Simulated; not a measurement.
# FeS: starts and ends of a spin-polarised SCF, part 2 of 2

Is FeS magnetic at this level, in which order, and do all starts find it? Single-point runs from several starts follow. FeS is taken in the deposited crystal structure (space group P6_3/mmc), 4 atoms in the cell. Source: COD entry 1504400, which need not be the ambient phase.

DFT PBE, PAW, plane waves, scalar-relativistic. Earlier steps stand in the parts before.

### Step 8. A moment on one site alone, plain SCF

File input.yaml:

```yaml
crystal:
  lattice:
    - [3.44500108, 0.0, 0.0]
    - [-1.72250054, 2.98345845, 0.0]
    - [0.0, 0.0, 5.763]
  atoms:
    - { symbol: Fe, position: [0.0, 0.0, 0.0] }
    - { symbol: Fe, position: [0.0, 0.0, 0.5], spin: 4.0 }
    - { symbol: S, position: [0.33333333, 0.66666667, 0.25] }
    - { symbol: S, position: [0.66666667, 0.33333333, 0.75] }
magnetization:
  spin_polarized: true
hamiltonian:
  xc: pbe
  pseudopotentials: { kind: paw }
basis:
  ecutwfc: 420
kpoints:
  mp_grid: { grid: [7, 7, 4] }
scf:
  occupations: { method: fermi_dirac, width: 0.05 }
  lower_state_search: "off"
output:
  forces: true
  stress: true
```

Standard output, shortened:

```text
[... 14 lines as in an earlier run ...]
Magnetic group: BNS 164.85 (UNI 1315), of the structure as read, at distance tolerance 3.9e-5 Å
[... 7 lines as in an earlier run ...]
Starting moments: Σ|m| = 4 μB on 1 of 4 sites
[... 2 lines as in an earlier run ...]
SCF iter   1: F=—  HF=-10769.453988 eV  |F-HF|=—  |Δ(HF+E_count)|=         —  Δρ=1.39e-1 (↑1.27e-1 ↓1.39e-1)  dr2=4.95e1  dr2_m=4.75e-1  M=2.869 μB ∫|m|=3.329 μB  β_m=0.30  ethr=3.10e-3  ⟨swp⟩=4.6  Hψ=6028  notcnv=0
[...]
[... 1 line as in an earlier run ...]
[...]
spin-set hold released at iteration 7 (the charge has settled, or the pull on large starting moments outlasts its swing): the magnetisation degrees of freedom join the quasi-Newton model from the next iteration; the mixer history was flushed
[...]
Magnetization: 2.9901 μB (23.4951 up, 20.5049 down)
Absolute magnetization: 3.6522 μB (∫|ρ↑−ρ↓|, with the PAW one-centre terms)
Spin contamination: 0.5279 ħ² per cell (⟨S²⟩ above its minimum at these occupations)
Per-site moments (μB) at R_I (Å): [(-0.14309605172446985, 1.0130861749791296), (2.8760015659949136, 1.0130861749791298), (0.08012920414342203, 1.0130861749791298), (0.08012920414342206, 1.0130861749791296)]
Free energy (F): -10765.594836 eV
[...]
E sigma→0 (E₀):  -10765.567030 eV
Entropy (-TS):   -0.055610 eV (-13.903 meV/atom)
Fermi energy:    12.200203 eV
[...]
--- Forces (eV/Å), atoms counted from 1 ---
  atom   1  Fe     0.00000000     0.00000000     0.00000000
  atom   2  Fe    -0.00000000    -0.00000000     0.00000000
  atom   3  S      0.00000000    -0.00000000    -1.15545272
  atom   4  S      0.00000000     0.00000000     1.15545272
[...]
--- Stress (GPa, compression-positive) ---
      -10.348087       0.000000       0.000000
        0.000000     -10.348087      -0.000000
       -0.000000      -0.000000     -14.470441
  P = ⅓ Tr σ = -11.7222 GPa (-117.222 kbar)
```

Caution: the run may have ended on a state that is not the lowest.

It took 6.8 s on 2 threads of an x86-64 CPU, shared host; peak memory 0.5 GiB.

The state reached is magnetic with very unequal moments on like atoms, site moments Fe1 -0.14, Fe2 2.88 μB, total 2.99 μB per cell, no gap on the k-mesh. Against step 3, the lowest until now, it is 123 meV/atom higher. The program's check reads this end as a saddle point, not a minimum.

### Step 9. Parallel moments, spin not held back in the first iterations, no switch to direct minimisation

input.yaml, as its differences from that of step 8:

```diff
@@ -6,3 +6,3 @@
   atoms:
-    - { symbol: Fe, position: [0.0, 0.0, 0.0] }
+    - { symbol: Fe, position: [0.0, 0.0, 0.0], spin: 4.0 }
     - { symbol: Fe, position: [0.0, 0.0, 0.5], spin: 4.0 }
@@ -22,2 +22,4 @@
   lower_state_search: "off"
+  algorithm: density_mixing
+  mixing: { spin_hold: "off" }
 output:
```

Standard output, shortened:

```text
[... 22 lines as in an earlier run ...]
Starting moments: Σ|m| = 8 μB on 2 of 4 sites
[... 2 lines as in an earlier run ...]
SCF iter   1: F=—  HF=-10767.123267 eV  |F-HF|=—  |Δ(HF+E_count)|=         —  Δρ=1.83e-1 (↑3.85e-2 ↓1.83e-1)  dr2=1.88e1  dr2_m=5.54e0  M=4.693 μB ∫|m|=4.729 μB  β_m=0.30  ethr=3.10e-3  ⟨swp⟩=5.5  Hψ=5987  notcnv=0
[...]
[... 1 line as in an earlier run ...]
[...]
SCF iter  12: F=-10765.814687 eV  HF=-10765.814687 eV  |F-HF|=8.96e-9  |Δ(HF+E_count)|=   4.37e-8  Δρ=4.61e-6 (↑2.35e-6 ↓4.61e-6)  dr2=2.47e-8  dr2_m=1.87e-9  M=5.667 μB ∫|m|=5.734 μB  ethr=2.27e-10  ⟨swp⟩=3.6  Hψ=4014  notcnv=0
[...]
SCF converged after 12 iterations
Magnetization: 5.6668 μB (24.8334 up, 19.1666 down)
Absolute magnetization: 5.7345 μB (∫|ρ↑−ρ↓|, with the PAW one-centre terms)
Spin contamination: 0.0926 ħ² per cell (⟨S²⟩ above its minimum at these occupations)
Per-site moments (μB) at R_I (Å): [(2.646283102972983, 1.0130861749791296), (2.6462831029729843, 1.0130861749791298), (0.09572897480989966, 1.0130861749791298), (0.0957289748099001, 1.0130861749791296)]
Free energy (F): -10765.814687 eV
[...]
E sigma→0 (E₀):  -10765.793025 eV
Entropy (-TS):   -0.043324 eV (-10.831 meV/atom)
Fermi energy:    12.381316 eV
[... 26 lines left out: energy terms, forces, stress ...]
```

Run time: 2.8 s. Hardware: 2 threads of an x86-64 CPU, shared host; peak memory 0.48 GiB.

Nothing new: the 12 iterations lead to the state found in step 2 (ferromagnetic).

### Step 10. All ends together

```
step  iterations  state  moments of Fe1 Fe2 (μB)  total (μB)  gap (eV)  pressure (GPa)  above lowest (meV/atom)
   2          12      2                2.65 2.65        5.67      none            -5.8                     68.2
   3          13      1               2.90 -2.90        0.00      none            -2.4                      0.0
   4           7      4                0.00 0.00        0.00      none           -21.2                      246
   5          13      2                2.65 2.65        5.67      none            -5.8                     68.2
   6          26      2                2.65 2.65        5.67      none            -5.8                     68.2
   7          17      2                2.65 2.65        5.67      none            -5.8                     68.2
   8          29      3               -0.14 2.88        2.99      none           -11.7                      123
   9          12      2                2.65 2.65        5.67      none            -5.8                     68.2
```

States are numbered from the lowest. Starts by step: 2 parallel moments, plain SCF; 3 opposed moments +-, plain SCF; 4 no spin polarisation; 5 spin on, no moments given (the program may seed its own), plain SCF; 6 parallel moments scaled by 0.03, plain SCF; 7 moments ++ scaled by 0.4, plain SCF; 8 a moment on one site alone, plain SCF; 9 parallel moments, spin not held back in the first iterations, no switch to direct minimisation.

The 8 runs of this session took 30 s in all, from 1.2 s to 6.8 s each.

Decimal logarithm of the largest residual (eV) by iteration, counted through all cycles of a run (7 of the 8 runs):

| iteration | step 2 | step 3 | step 4 | step 5 | step 6 | step 7 | step 8 |
| --- | --- | --- | --- | --- | --- | --- | --- |
| 1 | 1.2 | 1.2 | -1.8 | 1.7 | 1.7 | 1.6 | 1.7 |
| 2 | 0.0 | -0.2 | -3.2 | 0.7 | 0.7 | 0.5 | 2.3 |
| 3 | -0.3 | -0.3 | -3.6 | 1.5 | -0.3 | -0.5 | 1.5 |
| 4 | -0.6 | -1.0 | -4.6 | 0.3 | -0.3 | -0.5 | 0.8 |
| 5 | -1.3 | -1.9 | -5.7 | -0.6 | -0.6 | -1.1 | 2.1 |
| 6 | -1.9 | -0.1 | -6.9 | -1.1 | -1.3 | -0.9 | 0.5 |
| 9 | -5.2 | -4.0 | - | -3.6 | -1.2 | -2.5 | 0.1 |
| 11 | -7.2 | -5.6 | - | -4.3 | -1.1 | -3.0 | -0.9 |
| 14 | - | - | - | - | -1.0 | -5.8 | -2.2 |
| 16 | - | - | - | - | -1.2 | -6.6 | -1.8 |
| 19 | - | - | - | - | -1.4 | - | -3.4 |
| 21 | - | - | - | - | -3.3 | - | -3.4 |
| 24 | - | - | - | - | -7.2 | - | -6.3 |
| 26 | - | - | - | - | -8.2 | - | -7.7 |
| 29 | - | - | - | - | - | - | -7.7 |

### Step 11. Results

The summary covers parts 1 to 2.

| quantity | value |
| --- | --- |
| distinct states | 4 from 8 converged runs |
| lowest state from plain starts | antiferromagnetic |
| its moments | Fe1 2.90, Fe2 -2.90 μB |
| total moment | 0.00 μB per cell |
| gap on the k-mesh | none |
| pressure | -2.4 GPa |
| largest force | 0.000 eV/Å |
| next state | ferromagnetic, 68.2 meV/atom higher |
| highest state | non-magnetic (no spin polarisation), 246 meV/atom higher |

The 8 converged runs end in 4 distinct states. Switching spin polarisation off costs 246 meV/atom in free energy, smearing entropy included. The best ferromagnetic state lies 68.2 meV/atom above the best antiferromagnetic one. A lower state than any found can't be excluded. State 3 reads as a saddle point, which a small push may leave.
